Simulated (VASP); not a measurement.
Wanted: the native input for a VASP 6.6.1 run.

```yaml
Task: single point
Functional: r2SCAN
Potentials_or_basis: VASP PAW PBE potentials, release 64 (Ta_pv, F)
Cutoff: 900 eV
k_mesh: 7 × 7 × 7
Occupations: gaussian, width 0.02 eV
Spin: no spin polarisation
Further_INCAR_settings: ADDGRID = False; ALGO = Normal; EDIFF = 1e-08; NBANDS = 24
```

The structure of TaF3 lies in POSCAR:

```
TaF3
1.0
    3.9012000000      0.0000000000      0.0000000000
    0.0000000000      3.9012000000      0.0000000000
    0.0000000000      0.0000000000      3.9012000000
Ta F
1 3
Direct
   -0.0141890000     -0.0157530000     -0.0040190000
   -0.0220530000      0.0281520000      0.5166160000
   -0.0254070000      0.5112760000     -0.0133380000
    0.5232240000     -0.0075480000      0.0072360000
```

The cell isn't the ideal one: grid = ENCUT=900 k=7x7x7 ISMEAR=0 SIGMA=0.02 PREC=Accurate EDIFF=1e-08 LREAL=False ADDGRID=False LASPH=True; atoms moved at random, drawn with an rms of 0.1 Å.

The input as run:

INCAR

```
PREC     = Accurate       # precision mode
ENCUT    = 900            # plane-wave cutoff, eV
EDIFF    = 1E-8           # SCF threshold, eV
ISMEAR   = 0              # smearing method
SIGMA    = 0.02           # smearing width, eV
LREAL    = F              # projectors in reciprocal space
LASPH    = T              # aspherical terms in the spheres
NELM     = 100            # most SCF steps
ALGO     = Normal         # electronic algorithm
ISIF     = 2              # what is computed and relaxed
LWAVE    = F              # write WAVECAR
LCHARG   = F              # write CHGCAR
METAGGA  = R2SCAN         # meta-GGA
LMIXTAU  = T            
NBANDS   = 24             # bands
ADDGRID  = F
```

KPOINTS

```
regular mesh
0
Gamma
  7 7 7
```

Potentials or basis: VASP PAW PBE potentials, release 64 (Ta_pv, F).

The run is started by

```sh
$ cat potpaw_PBE.64/Ta_pv/POTCAR potpaw_PBE.64/F/POTCAR > POTCAR
$ mpirun -np 1 vasp_std > vasp.out
```

It gave:

The pressure is 29.0 GPa, the largest force is 7.640 eV/Å and the band gap on the k mesh is none (metal or under the smearing width).

Caveat: the PAW data sets were made with another functional, which shifts forces and pressure a little.

It took 45 min on 1 thread of Intel(R) Xeon(R) Platinum 8259CL CPU @ 2.50GHz (Skylake/Cascade Lake), on a shared host, peak memory 0.62 GiB.
